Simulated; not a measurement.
Compressing K3BrO: a fit and a missing row

K3BrO, Pm-3m, a = 5.273 Å. The structure is a Materials Project entry; whether it is the stable form wasn't checked. The program: PBE, PAW, 420 eV, Γ-centred 6×6×6 mesh on 5 atoms, Gaussian smearing 0.02 eV; no spin polarisation. Symmetry fixes shape and atoms, so the cell is only scaled; pressure is positive in compression.

```
V (Å³/atom) P (GPa)
     25.807        ?
     26.687     2.26
     27.567     1.38
     28.447     0.63
     29.327     0.00
     30.206    -0.53
     31.086    -0.98
     32.259    -1.48
```

Task: Take V0 = 29.327 Å³/atom, fit the third-order Birch–Murnaghan form to the other rows, and predict the missing pressure.

Result: With the Eulerian strain f = ½[(V0/V)^(2/3) − 1] and y = P/[3f(1 + 2f)^(5/2)], the form is the line y = B0 + 1.5 B0 (B0′ − 4) f. Rows (f, y): 0.03245, 19.84; 0.02106, 19.70; 0.01026, 19.45; -0.00975, 19.03; -0.01904, 18.91; -0.03077, 18.79. Means f = 0.0007017, y = 19.287; Σ(Δf)² = 0.003003, ΣΔfΔy = 0.05329; the slope is their ratio. y = 19.27 + 17.75 f GPa, so B0 = 19.3 GPa and B0′ = 4 + 2 × (17.75)/(3 × 19.27) = 4.61. At V = 25.807, f = 0.04449, y = 20.060 and P = 3.31 GPa. The run gave 3.30 GPa, so the fit is 0.01 GPa too high, a small miss on the scale of the series.

Wall times with 5 atoms in the input, where recorded: PBE single point (7 runs), 3.4 to 4.3 s each; PBE cell relaxation, 25 s. They ran on one thread (processor not recorded). Each time covers all that its run computed. The program was a development build.
